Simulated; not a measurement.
Two inputs for RbAlH8N4

This input was run with an electronic-structure code:

```yaml
crystal:
  lattice:
    - [7.686951, 0.0, 0.0]
    - [0.0, 7.686951, 0.0]
    - [0.0, 0.0, 5.126633]
  atoms:
    - { symbol: Rb, position: [0.5, 0.0, 0.576613], spin: 0.2 }
    - { symbol: Rb, position: [0.0, 0.5, 0.423387], spin: 0.2 }
    - { symbol: Al, position: [0.5, 0.5, 0.0], spin: 0.2 }
    - { symbol: Al, position: [0.0, 0.0, 0.0], spin: 0.2 }
    - { symbol: H, position: [0.666349, 0.23413, 0.171554], spin: 0.2 }
    - { symbol: H, position: [0.378662, 0.363827, 0.593723], spin: 0.2 }
    - { symbol: H, position: [0.26587, 0.166349, 0.171554], spin: 0.2 }
    - { symbol: H, position: [0.363827, 0.621338, 0.406277], spin: 0.2 }
    - { symbol: H, position: [0.636173, 0.378662, 0.406277], spin: 0.2 }
    - { symbol: H, position: [0.73413, 0.833651, 0.171554], spin: 0.2 }
    - { symbol: H, position: [0.621338, 0.636173, 0.593723], spin: 0.2 }
    - { symbol: H, position: [0.333651, 0.76587, 0.171554], spin: 0.2 }
    - { symbol: H, position: [0.166349, 0.73413, 0.828446], spin: 0.2 }
    - { symbol: H, position: [0.878662, 0.863827, 0.406277], spin: 0.2 }
    - { symbol: H, position: [0.76587, 0.666349, 0.828446], spin: 0.2 }
    - { symbol: H, position: [0.863827, 0.121338, 0.593723], spin: 0.2 }
    - { symbol: H, position: [0.136173, 0.878662, 0.593723], spin: 0.2 }
    - { symbol: H, position: [0.23413, 0.333651, 0.828446], spin: 0.2 }
    - { symbol: H, position: [0.121338, 0.136173, 0.406277], spin: 0.2 }
    - { symbol: H, position: [0.833651, 0.26587, 0.828446], spin: 0.2 }
    - { symbol: "N", position: [0.666414, 0.588004, 0.767063], spin: 0.2 }
    - { symbol: "N", position: [0.588004, 0.333586, 0.232937], spin: 0.2 }
    - { symbol: "N", position: [0.411996, 0.666414, 0.232937], spin: 0.2 }
    - { symbol: "N", position: [0.333586, 0.411996, 0.767063], spin: 0.2 }
    - { symbol: "N", position: [0.166414, 0.088004, 0.232937], spin: 0.2 }
    - { symbol: "N", position: [0.088004, 0.833586, 0.767063], spin: 0.2 }
    - { symbol: "N", position: [0.911996, 0.166414, 0.767063], spin: 0.2 }
    - { symbol: "N", position: [0.833586, 0.911996, 0.232937], spin: 0.2 }
kpoints:
  mp_grid: { grid: [3, 3, 5] }
scf:
  occupations: { method: fermi_dirac, width: 0.02 }
hamiltonian:
  xc: pbe
  pseudopotentials: { kind: paw }
output:
  forces: true
  stress: true
  populations: true
  efg:
    quadrupole_moments_barn: { Rb: 0.1335, Al: 0.1466, H: 0.00285783, "N": 0.02044 }
    contact_densities: true
magnetization:
  spin_polarized: true
total_charge: 1
```

It converged. Of its output the block on the nuclei alone is shown, without the SCF iterations, energies, forces and stress (one atom of each set):

```
--- PAW observables at the nuclei: V_zz in 10²¹ V/m², potentials from the cell's mean, atoms counted from 1 ---
  atom   1  Rb V_zz =    +1.098714   η = 0.0000   by run symmetry: allowed   C_q = +3.5467 MHz
            electrostatic potential = -5301.600920 V   contact ρ = 361969.638953 e/Å³   contact ρ_s (e/Å³): all electrons -0.123700, valence -0.123354
  atom   3  Al V_zz =    -0.870991   η = 0.0000   by run symmetry: allowed   C_q = -3.0875 MHz
            electrostatic potential = -1224.895330 V   contact ρ = 10080.799306 e/Å³   contact ρ_s (e/Å³): all electrons +0.066443, valence +0.064526
  atom   5  H  V_zz =    +3.597398   η = 0.0948   by run symmetry: allowed   C_q = +0.2486 MHz
            electrostatic potential = -36.356981 V   contact ρ = 3.156285 e/Å³   contact ρ_s (e/Å³): all electrons -0.008264, valence -0.008272
  atom   6  H  V_zz =    +3.562132   η = 0.1006   by run symmetry: allowed   C_q = +0.2462 MHz
            electrostatic potential = -36.323230 V   contact ρ = 3.157908 e/Å³   contact ρ_s (e/Å³): all electrons -0.004385, valence -0.004401
  atom  21  N  V_zz =    -5.102504   η = 0.9362   by run symmetry: allowed   C_q = -2.5218 MHz
            electrostatic potential = -509.239149 V   contact ρ = 1412.339721 e/Å³   contact ρ_s (e/Å³): all electrons +0.140356, valence +0.242054
```

Problem. Can these gradients be trusted, and how do they compare with a run on standard settings?

Solution. Not as converged values. Against the standard input the change is `kpoints.mp_grid.grid`: [4, 4, 6] → [3, 3, 5]; `magnetization`: not typed → {spin_polarized: true}; `total_charge`: not typed → 1. A site carries the number of its first atom; V_zz in 10²¹ V/m².

```
site  atom  V_zz standard  η standard  V_zz here  η here
  Rb     1           1.43        0.00       1.10    0.00
  Al     3          -0.85        0.00      -0.87    0.00
  H5     5           3.62        0.11       3.60    0.09
  H6     6           3.57        0.12       3.56    0.10
   N    21          -6.64        0.75      -5.10    0.94
```

The largest change of V_zz is on N, from -6.64 to -5.10. In per cent, |V_zz| changes by -1 to 0 on H, -23 on N (all sites that start above 2). Where |V_zz| stays above 0.1, η moves most on N, from 0.75 to 0.94. The changed cell holds a charge of +1 on a uniform background, so it isn't the neutral crystal. The gap no longer holds the Fermi energy in the changed run, so its gradients also hang on the k-mesh and the smearing. The absolute magnetisation of the cell goes from 0.0 to 1.1 μB. SCF iterations: 7 and 14. In the changed run the k-mesh is coarser than the standard one, so its values aren't converged ones.

On the reference run: Without spin–orbit coupling (the program notes it for Rb) the gradients can shift by some per cent, and by up to a factor of two, as the program warns.

Timing: of two timed runs behind this (inputs of 28 atoms), the shorter needed 45 s of wall time and the longer 48 s, on one thread of Arm Neoverse V1. Launch command: `dft run input.yaml --threads 1 --pin off --max-ram 2560MiB --backend cpu --events-out ev --progress --plain --runs-dir out`. The hosts were shared, and the program was a development build.
